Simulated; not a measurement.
# LaAl2Ge2 (P-3m1): equation of state

The task here is to estimate one member of a computed series from the others.

Method: DFT r²SCAN, scalar-relativistic, plane waves, PAW.

1 further run of the same task is left out (it didn't finish).

**The system as given**

It takes space group P-3m1 (No. 164, trigonal). The conventional cell has a = 4.277 Å, b = 4.277 Å, c = 7.086 Å, α = 90.00°, β = 90.00°, γ = 120.00°. La (site symmetry -3m) is surrounded by 6 Ge at 3.14 Å and 6 Al at 3.58 Å. Al (site symmetry 3m) is surrounded by 4 Ge at 2.55 to 2.57 Å. Ge (site symmetry 3m) is surrounded by 4 Al at 2.55 to 2.57 Å.

As a file:

```
CELL_PARAMETERS angstrom
4.27690 0.00000 0.00000
-2.13845 3.70390 0.00000
0.00000 0.00000 7.08588
ATOMIC_POSITIONS crystal
La 0.00000 0.00000 0.00000
Al 0.33333 0.66667 0.63516
Al 0.66667 0.33333 0.36484
Ge 0.33333 0.66667 0.27274
Ge 0.66667 0.33333 0.72726
```

This cell comes from an earlier session at r²SCAN: 22.450 Å³/atom at 0.02 GPa, on a 8×8×4 mesh.

Volume factors to run: 0.980, 1.020, 0.960, 1.040, 1.070.

The first run:

Input file input.yaml:

```yaml
crystal:
  lattice:
    - [4.2481907455, 0.0, 0.0]
    - [-2.1240953728, 3.6790411058, 0.0]
    - [0.0, 0.0, 7.0383240448]
  atoms:
    - { symbol: La, position: [0.0, 0.0, 0.0] }
    - { symbol: Al, position: [0.3333333333, 0.6666666667, 0.6351558873] }
    - { symbol: Al, position: [0.6666666667, 0.3333333333, 0.3648441127] }
    - { symbol: Ge, position: [0.3333333333, 0.6666666667, 0.272740261] }
    - { symbol: Ge, position: [0.6666666667, 0.3333333333, 0.727259739] }
basis:
  ecutwfc: 500
  ecutrho_ratio: 4
kpoints:
  mp_grid: { grid: [8, 8, 4] }
hamiltonian:
  xc: r2scan
scf:
  occupations: { method: gaussian, width: 0.05 }
output:
  forces: true
  stress: true
  eigenvalues: true
relax:
  f_tol: 0.01
  max_steps: 40
  cell: { stress_tol: 0.1, fix: [volume] }
```

Run with:

```bash
> dft run input.yaml --threads 4 --pin off --max-ram 8192MiB --backend cpu --events-out ev --progress --plain --runs-dir out
```

Steps of the session up to this table: Scaling the volume by 0.980; At 1.020 of the relaxed volume; Scaling the volume by 0.960; Scaling the volume by 1.040; Scaling the volume by 1.070.

One of the session's tables, all rows but one given; the rest of the session is left out.

It belongs to the step «Energy and pressure against volume». 

| volume (Å³/atom) | energy (meV/atom) | pressure (GPa) |
| --- | --- | --- |
| 21.552 | 9.21 | 3.38 |
| 22.001 | 2.24 | 1.61 |
| 22.450 | 0.00 | 0.02 |
| 22.899 | 2.03 | -1.40 |
| 23.348 | ? | ? |
| 24.021 | 22.43 | -4.26 |

**Question.** Estimate the row for volume (Å³/atom) = 23.348.

Worked estimate for «energy (meV/atom)». A straight line through the neighbours (22.899, 2.03) and (24.021, 22.43) gives 2.03 + (22.43 − 2.03) × (23.348 − 22.899) / (24.021 − 22.899) = 10.19; a parabola fitted to 3 rows on both sides gives 7.57.

The run gave: energy (meV/atom): 7.79; pressure (GPa): -2.64. In «energy (meV/atom)» the line misses by +2.40 and the parabola by -0.22.

Wall time of the runs with 5 atoms in the input, where recorded: r2SCAN fixed-volume relaxation (5 runs), 14 to 19 s each; r2SCAN single point, 35 s. They ran on 4 threads of Arm Neoverse V1. The times give a sense of scale, and aren't a controlled comparison. The hosts were shared with other jobs. The program was a development build.
